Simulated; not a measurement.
**YInCu4 with basis.ecutwfc, hamiltonian.xc changed**

Level of theory: PBE, no spin polarisation, scalar-relativistic; plane waves to 420 eV (PAW set soft_2), k-mesh 4×4×4. These are the settings of the reference run.

Cell:

```
cell
1.0
     0.0000    0.0000    7.2556
     0.0000   -7.2556    0.0000
     7.2556    0.0000    0.0000
Cu Y In
16 4 4
Direct
  0.3753 0.8753 0.8753
  0.3753 0.3753 0.3753
  0.8753 0.8753 0.3753
  0.8753 0.3753 0.8753
  0.6247 0.1247 0.8753
  0.6247 0.6247 0.3753
  0.1247 0.1247 0.3753
  0.1247 0.6247 0.8753
  0.6247 0.8753 0.1247
  0.6247 0.3753 0.6247
  0.1247 0.8753 0.6247
  0.1247 0.3753 0.1247
  0.3753 0.1247 0.1247
  0.3753 0.6247 0.6247
  0.8753 0.1247 0.6247
  0.8753 0.6247 0.1247
  0.0000 0.5000 0.5000
  0.0000 0.0000 0.0000
  0.5000 0.5000 0.0000
  0.5000 0.0000 0.5000
  0.2500 0.2500 0.7500
  0.2500 0.7500 0.2500
  0.7500 0.2500 0.2500
  0.7500 0.7500 0.7500
```

The reference run of this cell is solved again as a single point with these keys changed:

| key | reference run | changed run |
| --- | --- | --- |
| basis.ecutwfc | 420 | 800 eV |
| hamiltonian.xc | pbe | revpbe |

Problem. Does this change matter?

Solution. 

```
            quantity  reference run  changed run
      pressure (GPa)            0.0          2.5
largest force (eV/Å)           0.00         0.00
gap on the mesh (eV)           0.00         0.00
```

The Hamiltonian isn't the same, so energies aren't compared. It took 7 iterations from the trained starting density.

Caveats: a single point, atoms not relaxed again.

Run times: of two timed runs behind this (inputs of 24 atoms), the shorter needed 14 s of wall time and the longer 29 s, on 8 threads of Arm Neoverse V2. For example: PBE single point, 14 s. Launch command: `dft run input.yaml --threads 8 --pin off --max-ram 14336MiB --backend cpu --events-out ev --progress --plain --runs-dir out`. The hosts were shared with other jobs. The program was a development build.
